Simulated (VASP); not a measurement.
BP, 2 atoms in the cell. The typed cell holds 2 atoms: a = 3.209 Å, b = 3.209 Å, c = 3.209 Å, α = 60.00°, β = 60.00°, γ = 60.00°.  The cell isn't the ideal one: grid = ENCUT=900 k=12x12x12 ISMEAR=0 SIGMA=0.05 PREC=Accurate EDIFF=1e-08 LREAL=False ADDGRID=False LASPH=True; atoms moved at random, drawn with an rms of 0.1 Å.

```yaml
Program: VASP 6.6.1
Task: single point
Functional: r2SCAN
Potentials_or_basis: VASP PAW PBE potentials, release 64 (P, B)
Cutoff: 900 eV
k_mesh: 12 × 12 × 12
Occupations: gaussian, width 0.05 eV
Spin: no spin polarisation
Further_INCAR_settings: ADDGRID = False; ALGO = Normal; EDIFF = 1e-08
```

Potentials or basis: VASP PAW PBE potentials, release 64 (P, B).

The run is started by

```console
$ cat potpaw_PBE.64/P/POTCAR potpaw_PBE.64/B/POTCAR > POTCAR
$ mpirun -np 1 vasp_std > vasp.out
```

Hardware: 1 thread of Intel(R) Xeon(R) 6975P-C (Granite Rapids), with other jobs on the host.

Q: Estimate the wall time of this run.

A: Wall time 8 min on 1 thread of Intel(R) Xeon(R) 6975P-C (Granite Rapids), with other jobs on the host, peak memory 0.51 GiB. Counts: scf iterations 20, k points 868.
